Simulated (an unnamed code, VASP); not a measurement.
TiSe in VASP and in the unnamed code

INCAR

```
ALGO = Fast
EDIFF = 1E-7
ENCUT = 520
GGA = PE
ISIF = 2
ISMEAR = -1
ISPIN = 2
LASPH = T
LCHARG = F
LMAXMIX = 4
LORBIT = 11
LREAL = F
LWAVE = F
MAGMOM = 1 1 0 0
NBANDS = 30
NELM = 150
PREC = Accurate
SIGMA = 0.05
```

KPOINTS

```
k-points
0
Gamma
  6 6 3
```

Contents of POSCAR:

```
TiSe
1.0
    3.5589980900      0.0000000000      0.0000000000
   -1.7794990400      3.0821827600      0.0000000000
    0.0000000000      0.0000000000      6.2200000000
Ti Se
2 2
Direct
    0.0000000000      0.0000000000      0.0000000000
    0.0000000000      0.0000000000      0.5000000000
    0.3333333300      0.6666666700      0.2500000000
    0.6666666700      0.3333333300      0.7500000000
```

Input for the unnamed code:

```yaml
crystal:
  lattice:
    - [3.55899809, 0.0, 0.0]
    - [-1.77949904, 3.08218276, 0.0]
    - [0.0, 0.0, 6.22]
  atoms:
    - { symbol: Ti, position: [0.0, 0.0, 0.0], spin: 1.0 }
    - { symbol: Ti, position: [0.0, 0.0, 0.5], spin: 1.0 }
    - { symbol: Se, position: [0.33333333, 0.66666667, 0.25] }
    - { symbol: Se, position: [0.66666667, 0.33333333, 0.75] }
magnetization:
  spin_polarized: true
hamiltonian:
  xc: pbe
  pseudopotentials: { kind: paw }
basis:
  ecutwfc: 420
kpoints:
  mp_grid: { grid: [6, 6, 3] }
scf:
  occupations: { method: fermi_dirac, width: 0.05 }
  lower_state_search: standard
output:
  forces: true
  stress: true
```

Alike in both runs: task single point; functional PBE; k mesh 6 × 6 × 3; occupations fermi-dirac, width 0.05 eV; collinear spin.

|  | VASP | unnamed code |
| --- | --- | --- |
| version | VASP 6.6.1 | unnamed code |
| potentials or method | VASP PAW PBE potentials, release 64 (Ti_sv, Se) | PAW, plane waves, scalar-relativistic |
| plane-wave cutoff (eV) | 520 | 420 |
| valence electrons in the cell | 36 | 56 |

```csv
,VASP,unnamed code,unnamed code less VASP
pressure (GPa),4.6,4.5,-0.17
largest component of the traceless stress (GPa),6.04,6.06,+0.019
net moment per atom (μB),0.06,0.07,+0.004
size of the moment on the site where the two differ most (μB),0.10,0.10,+0.001
```

Site moments also hang on the region over which each program counts them. The two sets of potentials don't hold the same shells in valence.
